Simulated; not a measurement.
The system is BeNi.

```xyz
2
Lattice="2.5870 0.0000 0.0000 0.0000 2.5870 0.0000 0.0000 0.0000 2.5870" Properties=species:S:1:pos:R:3 pbc="T T T"
Ni    1.2935    1.2935    1.2935
Be    0.0000    0.0000    0.0000
```

The cell comes from a database or a generator and needn't be the stable form of this composition.

- Program: an electronic-structure code
- Task: relaxation of cell and atoms
- Functional: LDA
- Potentials or basis: all-electron LAPW, scalar-relativistic
- Basis error allowed: 0.001 eV/atom
- k mesh: 7 × 7 × 7
- Occupations: fermi-dirac, width 0.05 eV
- Spin: collinear spin, ferromagnetic start
- Starting moments: [1.0, 0.0] μB

At the start: volume 8.66 Å³/atom.

Task: How do energy, volume and symmetry change on relaxing?

Result: Over 5 steps the energy falls by 7.7 meV/atom and the volume is 8.34 Å³/atom (-3.7 %); space group Pm-3m (No. 221, to 0.05 Å); moment 0.00 μB per cell.

The path:
| step | energy change (eV) | largest force (eV/Å) | volume (Å³) |
| --- | --- | --- | --- |
| 1 | 0.0000 | 0.0000 | 17.31 |
| 2 | -0.0111 | 0.0000 | 17.01 |
| 3 | -0.0155 | 0.0000 | 16.65 |
| 4 | -0.0155 | 0.0000 | 16.67 |
| 5 | -0.0155 | 0.0000 | 16.67 |

Final structure:
```xyz
2
Lattice="2.5546 0.0000 0.0000 0.0000 2.5546 0.0000 0.0000 0.0000 2.5546" Properties=species:S:1:pos:R:3 pbc="T T T"
Ni    1.2773    1.2773    1.2773
Be    0.0000    0.0000    0.0000
```

Caveat: the k mesh is thin for a metal, which can move the energy by tens of meV per atom; the starting moments weren't kept.

Cost: the LDA cell relaxation behind this (2 atoms in its input) took 9.3 s of wall time on 2 threads of AMD EPYC 7R13 (Zen 3), with a peak memory of 0.37 GiB. Command: `dft run input.yaml --threads 2 --pin off --max-ram 6144MiB --backend cpu --events-out ev --progress --plain --runs-dir out`. The host was shared with other jobs. The program was a development build.
